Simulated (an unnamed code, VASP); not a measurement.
# Two plane-wave programs on MgSb

The input INCAR:

```
ALGO = Fast ; EDIFF = 1E-7
ENCUT = 520 ; GGA = PE
ISIF = 2 ; ISMEAR = 0
LASPH = True ; LCHARG = False
LREAL = False ; LWAVE = False
NBANDS = 10 ; NELM = 100
PREC = Accurate ; SIGMA = 0.1
```

KPOINTS

```
k-points
0
Gamma
  6 6 4
```

Contents of POSCAR:

```
MgSb
1.0
    3.6963710873      0.0000000000      0.0000000000
   -1.8481855437      3.2011512635      0.0000000000
    0.0000000000      0.0000000000      4.3380520000
Mg Sb
1 1
Direct
    0.0000000000      0.0000000000      0.0000000000
    0.6666666700      0.3333333300      0.5000000000
```

Input for the unnamed code:

```yaml
crystal:
  lattice:
    - [3.6963710873, 0.0, 0.0]
    - [-1.8481855437, 3.2011512635, 0.0]
    - [0.0, 0.0, 4.338052]
  atoms:
    - { symbol: Mg, position: [0.0, 0.0, 0.0] }
    - { symbol: Sb, position: [0.66666667, 0.33333333, 0.5] }
basis:
  ecutwfc: 420
kpoints:
  mp_grid: { grid: [6, 6, 4] }
hamiltonian:
  xc: pbe
scf:
  occupations: { method: gaussian, width: 0.1 }
output:
  forces: true
  stress: true
  eigenvalues: true
```

The cell comes from a database or a generator and needn't be the stable form of this composition.

Alike in both runs: task single point; functional PBE; k mesh 6 × 6 × 4; occupations gaussian, width 0.1 eV; no spin polarisation.

|  | VASP | unnamed code |
| --- | --- | --- |
| version | VASP 6.6.1 | unnamed code |
| potentials or method | VASP PAW PBE potentials, release 64 (Mg, Sb) | scalar-relativistic, plane waves, PAW |
| plane-wave cutoff (eV) | 520 | 420 |
| valence electrons in the cell | 7 | 25 |

```csv
,VASP,unnamed code,unnamed code less VASP
gap on the k mesh at the Fermi level (eV),none,none,-
pressure (GPa),-0.1,0.0,+0.04
largest component of the traceless stress (GPa),0.08,0.01,-0.072
```

A gap of «none» marks a metal or a gap that the smearing closes. The two sets of potentials don't hold the same shells in valence.

Caveats: the k mesh is coarse (spacing up to 0.36 Å⁻¹), so the values aren't converged. The runs have no spin-orbit coupling, so splittings on Sb are missing.

Time and hardware:

- unnamed code: 3.3 s of wall time on 1 thread (processor not recorded), started by `dft run input.yaml --threads 1 --pin off --max-ram 1331MiB --backend cpu --events-out ev --progress --plain --runs-dir out`.

Each run was timed once on a host shared with other jobs, which can slow it. A run may also have computed things that aren't shown. The unnamed code was a development build. These times show the scale of the cost.
